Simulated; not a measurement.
**SiO2: the band gap up the ladder of functionals**

The task here is to estimate one member of a computed series from the others.

Program: an electronic-structure code. PAW datasets, plane waves. Calculated at 0 K for a non-magnetic cell.

## The system as given

The cell was relaxed beforehand with r2SCAN.

The symmetry is C222_1 (No. 20, orthorhombic); a = 4.929 Å, b = 8.819 Å, c = 8.203 Å in the conventional setting, 14.86 Å³ an atom. Near Si stand 4 O at 1.60–1.61 Å; near O stand 2 Si at 1.61 Å; near O stand 2 Si at 1.60 Å.

The structure in full:

```
Si O
1.0
     4.92887    0.00000   -0.04919
     0.00000    8.20334    0.00000
    -2.42047    0.00000    4.43383
Si O
4 8
Direct
  0.57256 0.93801 0.32765
  0.75510 0.56369 0.32767
  0.42744 0.43801 0.67235
  0.24490 0.06369 0.67233
  0.44204 0.95199 0.56375
  0.65411 0.75085 0.30822
  0.12173 0.54972 0.56378
  0.69217 0.50084 0.00001
  0.55796 0.45199 0.43625
  0.34589 0.25085 0.69178
  0.87827 0.04972 0.43622
  0.30783 0.00084 0.99999
```

Set-up of the first run:

input.yaml

```yaml
crystal:
  lattice:
    - [4.9288676675, 0.0, -0.0491878814]
    - [0.0, 8.2033364409, 0.0]
    - [-2.4204704511, 0.0, 4.4338298778]
  atoms:
    - { symbol: Si, position: [0.5725621928, 0.9380070601, 0.3276537659] }
    - { symbol: Si, position: [0.7551024902, 0.5636927364, 0.3276742032] }
    - { symbol: Si, position: [0.4274378072, 0.4380070601, 0.6723462341] }
    - { symbol: Si, position: [0.2448975098, 0.0636927364, 0.6723257968] }
    - { symbol: O, position: [0.4420356193, 0.9519887564, 0.5637545329] }
    - { symbol: O, position: [0.6541147371, 0.7508499743, 0.3082242321] }
    - { symbol: O, position: [0.1217330341, 0.5497158496, 0.56378108] }
    - { symbol: O, position: [0.6921711361, 0.5008446231, 1.0000145338] }
    - { symbol: O, position: [0.5579643807, 0.4519887564, 0.4362454671] }
    - { symbol: O, position: [0.3458852629, 0.2508499743, 0.6917757679] }
    - { symbol: O, position: [0.8782669659, 0.0497158496, 0.43621892] }
    - { symbol: O, position: [0.3078288639, 0.0008446231, -1.45338e-05] }
kpoints:
  mp_grid: { grid: [6, 4, 6] }
  band_path:
    path:
      - [[0.0, 0.0, 0.0], [-9.854772483206e-20, 9.560850273966e-18, -0.4999999999806], [-0.3438011871762, 6.526346669488e-18, -0.328096699712]]
      - [[-0.6561988128238, -5.791828932071e-18, 0.3281045725388], [0.0, 0.0, 0.0], [-2.09794595146e-35, -0.5, -6.963305586045e-34], [-0.6561988128238, -0.5, 0.3281045725388]]
      - [[-0.3438011871762, -0.5, -0.328096699712], [-9.854772483206e-20, -0.5, -0.4999999999806], [-9.854772483206e-20, 9.560850273966e-18, -0.4999999999806]]
      - [[0.0, 0.0, 0.0], [-0.5, 3.672588687085e-19, 3.936413439379e-06], [-0.5, -0.5, 3.936413439379e-06], [-2.09794595146e-35, -0.5, -6.963305586045e-34], [-9.854772483206e-20, -0.5, -0.4999999999806]]
    npoints: 10
hamiltonian:
  xc: pbe
scf:
  occupations: { method: fermi_dirac, width: 0.02 }
  n_extra_bands: 7
output:
  forces: true
  stress: true
  eigenvalues: true
```

Steps of the session up to this table: PBE bands along the symmetry lines; Single point with r2SCAN; Single point with HSE06; PBE0.

One table of the session follows, with a row left open; its other results are not shown here.

| level | gap (eV) |
| --- | --- |
| PBE | 5.72 |
| r2SCAN | 6.33 |
| HSE06 | ? |
| PBE0 | 8.26 |

**Question.** Estimate the row for HSE06.

As computed: gap (eV): 7.49. In the column «gap (eV)» it lies between r2SCAN (6.33) and PBE0 (8.26).

Meshes: PBE 6×4×6, r2SCAN 6×4×6, HSE06 4×2×4, PBE0 4×2×4

In words: PBE gives the least gap, 5.72 eV, and PBE0 the largest, 8.26 eV. Against HSE06, PBE is short by 1.77 eV, at 76 % of it, and r2SCAN 85 %. PBE0 lies 0.77 eV above HSE06, which differs from it by screening the long-range exchange.

Caveats from the session: Warnings in the runs' records: stress scf threshold loose, stress exchange threshold loose.

Wall times with 12 atoms in the input: PBE band structure, 2.7 s; r2SCAN single point, 3.3 s; HSE06 single point, 31 s; PBE0 single point, 53 s. They ran on one NVIDIA H100 GPU, with 2 threads of AMD EPYC 7R13 (Zen 3). Each time covers all that its run computed. The hosts were shared, so the times are rough. The program was a development build.
